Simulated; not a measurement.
**Al on a B site in BP**

Method: DFT PBE, scalar-relativistic, plane waves, PAW. Settings: 420 eV cutoff, 2×2×2 k-mesh, shifted by half a step, Gaussian smearing of 0.01 eV, collinear spin in charge +1, -1 alone.

Host crystal, relaxed:

```cif
data_structure
_symmetry_space_group_name_H-M 'P 1'
_symmetry_Int_Tables_number 1
_cell_length_a 3.2161
_cell_length_b 3.2161
_cell_length_c 3.2161
_cell_angle_alpha 60.000
_cell_angle_beta 60.000
_cell_angle_gamma 60.000
_cell_volume 23.52
loop_
_atom_site_label
_atom_site_type_symbol
_atom_site_fract_x
_atom_site_fract_y
_atom_site_fract_z
_atom_site_occupancy
B1 B 0.00000 0.00000 0.00000 1
P1 P 0.25000 0.25000 0.25000 1
```

Supercell of 32 atoms, rows in host cell vectors: 3 -1 -1; -1 3 -1; -1 -1 3. Atoms relax at the host's cell, keeping the symmetry that the supercell leaves at the site. The cell is small, so energies carry finite-size errors of tenths of an eV. The host's Kohn–Sham gap is 1.25 eV. Atoms are taken from and returned to the elements' standard states. Charged cells are corrected for image charges with the computed static dielectric tensor (mean 9.3) and aligned with the host's potential at far atoms (alignment terms reach 0.52 eV; the program doubts the alignment in some charges, where it is up to 0.52 eV). No band-filling term is added, and the Fermi level counts from the host's valence band top.

Defect: Al on a B site set at (0.000, 0.000, 0.000) of the host cell. Before relaxation its nearest neighbours are 4 P at 1.97 Å.

| charge | E_f at the valence band top (eV) | over the neutral state (eV) | moment (μB) | largest move (Å) | atoms near the site |
| --- | --- | --- | --- | --- | --- |
| +1 | 3.07 | 1.02 | 0.50 | 0.26 | 4 P at 2.23 Å |
| 0 | 2.06 | 0.00 | 0.00 | 0.24 | 4 P at 2.21 Å |
| -1 | 3.29 | 1.24 | 0.50 | 0.24 | 4 P at 2.21 Å |

Among the charges computed the stable one is 0 at the valence band top, changing to -1 at 1.24 eV. In charge +1 the extra carrier would gain by moving to a band edge of the host, so it isn't bound in the gap. In charge +1, -1 the cell has partly filled bands: a level of the defect may be part filled, the carrier may sit in the host's bands, or levels may cross between the k points, so transitions that involve it are doubtful. Without the alignment that the program doubts, the level (0/-1) would lie at 1.76 eV, outside the gap, so these runs don't decide whether the defect changes charge there. Fractional moments come from partly filled bands of the small cell.

Timing: 7 of the runs behind this needed 0.82 to 16 s of wall time each (median 5.6 s), on 1 to 8 threads of Arm Neoverse V2 (where recorded). For example: PBE single point, 1.7 s on 4 threads; PBE relaxation (3 runs), 11 to 16 s each on 4 threads. Launch command of the longest: `dft run input.yaml --threads 4 --pin off --max-ram 6144MiB --backend cpu --events-out ev --progress --plain --runs-dir out`. The times give a sense of scale, and aren't a controlled comparison. Some machines were shared with other jobs. The program was a development build.
